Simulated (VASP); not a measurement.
GaS: single point with PBE

Crystal: GaS.

```
CELL_PARAMETERS angstrom
3.58500 0.00000 0.00000
-1.79250 3.10470 0.00000
0.00000 0.00000 15.50000
ATOMIC_POSITIONS crystal
Ga 0.66002 0.33413 0.83028
Ga 0.32967 0.68056 0.33084
Ga 0.68848 0.34979 0.66846
Ga 0.32092 0.65092 0.17049
S 0.65863 0.32260 0.39609
S 0.32613 0.65619 0.90203
S 0.67293 0.33484 0.09771
S 0.33277 0.66573 0.59890
```

The cell isn't the ideal one: atoms moved at random, drawn with an rms of 0.05 Å.

```
Program             : VASP 6.6.1
Task                : single point
Functional          : PBE
Potentials or basis : VASP PAW PBE potentials, release 64 (Ga_d, S)
Cutoff              : 520 eV
k mesh              : 9 × 9 × 2
Occupations         : fermi-dirac, width 0.05 eV
Spin                : no spin polarisation
```

| Item | Value |
| --- | --- |
| Pressure | 2.2 GPa |
| Largest force | 1.187 eV/Å |
| Band gap on the k mesh | 1.52 eV, indirect (least direct gap 1.61 eV) |

Forces on the atoms (eV/Å):
```
Ga   0.138 -0.191 -0.177
Ga   0.196 -0.664 -0.964
Ga  -0.394 -0.382  0.533
Ga   0.232  0.306 -0.048
S   -0.172  0.641  0.741
S   -0.096  0.230 -0.227
S   -0.256 -0.282  0.309
S    0.352  0.343 -0.167
```

Stress tensor (GPa, compression positive):
```
 2.84  0.42 -0.22
 0.42  2.66  0.79
-0.22  0.79  1.24
```

Levels at points of the mesh, in eV from the valence-band top:
| k point | band 36 | band 37 | band 38 | band 39 | band 40 | band 41 |
| --- | --- | --- | --- | --- | --- | --- |
| (0.00, 0.00, 0.00) | -1.32 | -1.15 | 0.00 | 1.61 | 2.27 | 2.88 |
| (0.00, 0.00, 0.50) | -1.16 | -0.77 | -0.69 | 2.00 | 2.08 | 2.91 |

Run time: 10 min on 1 thread of AMD EPYC 9R45 (Zen 5), with other jobs on the host, peak memory 0.58 GiB.

Caveat: an odd mesh through Γ misses points on the zone boundary, where band edges often lie.
